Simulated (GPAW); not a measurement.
Here is a GPAW 26.7.0 calculation.

File run.py:

```python
from ase.calculators.mixing import SumCalculator
from ase.filters import FrechetCellFilter
from ase.io import read, write
from ase.optimize import FIRE
from dftd3.ase import DFTD3
from gpaw import GPAW, PW

atoms = read('Te2Mo.xyz')

calc = GPAW(mode=PW(600),
            xc='revPBE',
            kpts={'size': (5, 5, 2), 'gamma': True},
            occupations={'name': 'fermi-dirac', 'width': 0.05},
            nbands=46,
            convergence={'density': 1e-05, 'energy': 1e-05},
            maxiter=150,
            txt='gpaw.txt')
atoms.calc = SumCalculator([calc, DFTD3(method='revpbe', damping='d3bj')])
opt = FIRE(FrechetCellFilter(atoms), trajectory='relax.traj', logfile='-')
done = opt.run(fmax=0.02, steps=100)
calc.write('gs.gpw')
write('result.traj', atoms)
print('Converged:', done)
print('Cell:', atoms.cell.cellpar().round(4))
print('Volume:', round(atoms.get_volume(), 4))
print(atoms.get_scaled_positions().round(5))
```

Te2Mo.xyz

```xyz
6
Lattice="3.5182000000 0.0000000000 0.0000000000 -1.7591000000 3.0468505756 0.0000000000 0.0000000000 0.0000000000 13.9736000000" Properties=species:S:1:pos:R:3 pbc="T T T"
Te     1.7591000002      1.0156168584      5.2959944000
Te    -0.0000000002      2.0312337172     12.2827944000
Te     1.7591000002      1.0156168584      1.6908056000
Te    -0.0000000002      2.0312337172      8.6776056000
Mo     1.7591000002      1.0156168584     10.4802000000
Mo    -0.0000000002      2.0312337172      3.4934000000
```

Potentials or basis: the program's PAW data sets (release 1.2.1) made for this functional, pw.

Run with:

```sh
$ OMP_NUM_THREADS=1 python run.py
```

Task: Estimate the relaxed volume.

Result: 23.00 Å³/atom.

Task: What does it give for the space group after relaxing (to 0.05 Å)?

Result: P6_3/mmc (No. 194).

Final structure:
```
Te Mo
1.0
     3.45679    0.00000    0.00000
    -1.72839    2.99366    0.00000
     0.00000    0.00000   13.33732
Te Mo
4 2
Direct
  0.66667 0.33333 0.38651
  0.33333 0.66667 0.88651
  0.66667 0.33333 0.11349
  0.33333 0.66667 0.61349
  0.66667 0.33333 0.75000
  0.33333 0.66667 0.25000
```

Caveat: the k mesh is coarse; the real-space grid changes only in steps as the cell moves.

Time and hardware: the revPBE+D3(BJ) cell relaxation behind this (6 atoms in its input) took 11 min (wall time) on one thread of Arm Neoverse V2. The host was shared, so the time is rough.
